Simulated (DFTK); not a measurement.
The system is Si.

```xyz
2
Lattice="-2.3714 2.3714 1.3293 2.3714 -2.3714 1.3293 2.3714 2.3714 -1.3293" Properties=species:S:1:pos:R:3 pbc="T T T"
Si    0.0000    0.0000    1.3293
Si    2.3714    0.0000    0.6646
```

This isn't the form of Si at room conditions, which is diamond.

| Quantity | Value |
| --- | --- |
| Program | DFTK 0.8.2 |
| Task | single point |
| Functional | PBE |
| Potentials or basis | dojo.nc.sr.pbe.v0_4_1.standard.upf (PBE) |
| Cutoff | 653 eV |
| k mesh | 11 × 11 × 11 |
| Occupations | fermi-dirac, width 0.05 eV |
| Spin | no spin polarisation |

On this cell: pressure 3.2 GPa; largest force under 0.003 eV/Å; band gap on the k mesh none (metal or under the smearing width).

The same run follows on a disturbed copy (atoms moved at random, drawn with an rms of 0.05 Å):

```
Si
1.0
    -2.37137    2.37137    1.32927
     2.37137   -2.37137    1.32927
     2.37137    2.37137   -1.32927
Si
2
Direct
  0.50062 0.50499 0.99094
  0.25566 0.75901 0.49494
```

**Question.** What does the disturbed cell give?

**Answer.** The energy (extrapolated to zero smearing) moves by +0.3 meV/atom; pressure 3.2 GPa; largest force 0.080 eV/Å; band gap on the k mesh none (metal or under the smearing width).

Forces in eV/Å, atoms in the order of the input:
```
Si   0.042  0.068  0.005
Si  -0.042 -0.068 -0.005
```

Stress tensor (GPa, compression positive):
```
 3.92 -0.02  0.03
-0.02  3.70 -0.04
 0.03 -0.04  2.00
```

Run times: of two timed runs behind this (PBE single point; inputs of 2 atoms), the shorter needed 98 s of wall time and the longer 11 min, on one thread of Intel Xeon 6975P-C (Granite Rapids). Launch command: `julia --threads=1 run.jl`. The hosts were shared with other jobs.
